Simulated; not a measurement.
## MnSe (F-43m): the volume from the results

```yaml
crystal:
  lattice:
    - [0.00000, 2.91000, 2.91000]
    - [2.91000, 0.00000, 2.91000]
    - [2.91000, 2.91000, 0.00000]
  atoms:
    - { symbol: Mn, position: [0.00000, 0.00000, 0.00000] }
    - { symbol: Se, position: [0.25000, 0.25000, 0.25000] }
```

The reference geometry is a structure as deposited in COD; nothing is relaxed.

Settings: PBE, 11×11×11 k mesh, Fermi–Dirac smearing of 0.03 eV. PAW means the program on its default frozen-core files. Site moments are integrated in spheres about the atoms. Start moments (μB): Mn1 4.

The cell is scaled evenly, and every run starts from the same moments. Some of the runs:

| V/V₀ | cell moment (μB) | largest site moment (μB) | F − F(V₀) (meV/atom) |
| --- | --- | --- | --- |
| 0.92 | 4.63 | 3.97 | 58 |
| 1.1 | 5.00 | 4.35 | -8 |
| 1.25 | 5.00 | 4.46 | 85 |

Q: Another run of the series gave cell moment (μB) = 3.97, largest site moment (μB) = 3.43, F − F(V₀) (meV/atom) = 250. At which V/V₀ was it made?
A. 0.8
B. 0.66
C. 0.86
D. 1.04
E. 0.96
F. 0.74

A: A. V/V₀ = 0.8.

Q: Another run of the series gave cell moment (μB) = 4.97, largest site moment (μB) = 4.28, F − F(V₀) (meV/atom) = -12. At which V/V₀ was it made?
A. 0.66
B. 1.04
C. 0.96
D. 0.8
E. 0.86
F. 0.74

A: B. V/V₀ = 1.04.

The whole series:

```tsv
V/V₀	cell moment (μB)	largest site moment (μB)	F − F(V₀) (meV/atom)
0.66	0.00	0.00	614
0.74	3.44	2.99	416
0.8	3.97	3.43	250
0.86	4.36	3.75	135
0.92	4.63	3.97	58
0.96	4.81	4.12	23
1	4.92	4.22	0
1.04	4.97	4.28	-12
1.1	5.00	4.35	-8
1.25	5.00	4.46	85
```

Under strong compression frozen cores are worth checking against an all-electron run. The runs typed with the search for lower states off end where their start leads. These are results for the start and cell typed. The real compound can order otherwise, in a larger cell, or not at all, since semilocal functionals at zero temperature often overstate magnetism.

Time and hardware: 10 timed runs behind this (inputs of 2 atoms) took 17 to 30 s of wall time each (median 21 s), on one thread of Intel Xeon Platinum 8259CL (Skylake/Cascade Lake). Launch command: `dft run input.yaml --threads 1 --pin off --max-ram 3072MiB --backend cpu --events-out ev --progress --plain --runs-dir out`. The hosts were shared with other jobs. The program was a development build.
